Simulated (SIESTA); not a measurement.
MoSe2: band structure with PBEsol

MoSe2, a slab with vacuum:

```xyz
12
Lattice="3.3212 0.0000 0.0000 -1.6606 2.8762 0.0000 0.0000 0.0000 36.0445" Properties=species:S:1:pos:R:3 pbc="T T T"
Mo    0.0000    1.9175    3.4039
Mo    0.0000    1.9175   25.8604
Mo    1.6606    0.9587   10.1841
Mo    1.6606    0.9587   32.6406
Se    1.6606    0.9587    1.7494
Se    1.6606    0.9587   24.2081
Se    0.0000    1.9175    8.5294
Se    0.0000    1.9175   30.9862
Se    1.6606    0.9587    5.0583
Se    1.6606    0.9587   27.5151
Se    0.0000    1.9175   11.8364
Se    0.0000    1.9175   34.2951
```

```
Program             : SIESTA 5.4.2
Task                : band structure
Functional          : PBEsol
Potentials or basis : PseudoDojo 0.4 standard (PBEsol files)
Basis               : DZP (energy shift 0.003 Ry; two zetas on semicore shells)
Grid cutoff         : 800 Ry
Energy shift        : 0.003 Ry
k mesh              : 9 × 9 × 1
Occupations         : fermi-dirac, width 0.05 eV
Spin                : no spin polarisation
```

| Quantity | Value |
| --- | --- |
| Largest force | 0.638 eV/Å |
| Band gap on the k mesh | 1.12 eV, indirect (least direct gap 1.38 eV) |
| Band gap along the path | 1.12 eV, indirect (least direct gap 1.38 eV) |

Forces in eV/Å, atoms in the order of the input:
```
Mo   0.000  0.000 -0.003
Mo   0.000  0.000  0.055
Mo   0.000  0.000 -0.055
Mo   0.000  0.000  0.003
Se   0.000  0.000 -0.638
Se   0.000  0.000 -0.623
Se   0.000  0.000 -0.635
Se   0.000  0.000 -0.631
Se   0.000  0.000  0.631
Se   0.000  0.000  0.635
Se   0.000  0.000  0.623
Se   0.000  0.000  0.638
```

Stress tensor (GPa, compression positive):
```
 0.11 -0.01  0.00
-0.01  0.10  0.00
 0.00  0.00  3.24
```

Levels at the corners of the path, in eV from the valence-band top:
| point | band 88 | band 89 | band 90 | band 91 | band 92 | band 93 | band 94 | band 95 | band 96 | band 97 |
| --- | --- | --- | --- | --- | --- | --- | --- | --- | --- | --- |
| Γ | -1.25 | -0.66 | -0.35 | -0.12 | 0.00 | 2.67 | 2.67 | 2.68 | 2.68 | 2.70 |
| M | -0.97 | -0.96 | -0.96 | -0.94 | -0.94 | 1.56 | 1.56 | 1.57 | 1.57 | 1.91 |
| K | -2.27 | -0.35 | -0.32 | -0.29 | -0.26 | 1.12 | 1.12 | 1.12 | 1.12 | 2.29 |
| Γ | -1.25 | -0.66 | -0.35 | -0.12 | 0.00 | 2.67 | 2.67 | 2.68 | 2.68 | 2.70 |
| A | -1.25 | -0.66 | -0.35 | -0.12 | 0.00 | 2.67 | 2.67 | 2.68 | 2.68 | 2.70 |
| L | -0.97 | -0.96 | -0.96 | -0.94 | -0.94 | 1.56 | 1.56 | 1.57 | 1.57 | 1.91 |
| H | -2.27 | -0.35 | -0.32 | -0.29 | -0.26 | 1.12 | 1.12 | 1.12 | 1.12 | 2.29 |
| A | -1.25 | -0.66 | -0.35 | -0.12 | 0.00 | 2.67 | 2.67 | 2.68 | 2.68 | 2.70 |
| L | -0.97 | -0.96 | -0.96 | -0.94 | -0.94 | 1.56 | 1.56 | 1.57 | 1.57 | 1.91 |
| M | -0.97 | -0.96 | -0.96 | -0.94 | -0.94 | 1.56 | 1.56 | 1.57 | 1.57 | 1.91 |
| K | -2.27 | -0.35 | -0.32 | -0.29 | -0.26 | 1.12 | 1.12 | 1.12 | 1.12 | 2.29 |
| H | -2.27 | -0.35 | -0.32 | -0.29 | -0.26 | 1.12 | 1.12 | 1.12 | 1.12 | 2.29 |

It took 4.4 min on 1 thread of Arm Neoverse V1 (shared host), peak memory 0.98 GiB.

Caveat: the basis of atomic orbitals isn't converged, which shifts pressures, moduli and gaps. A hybrid or GW would open this gap; PBEsol tends to underestimate it.
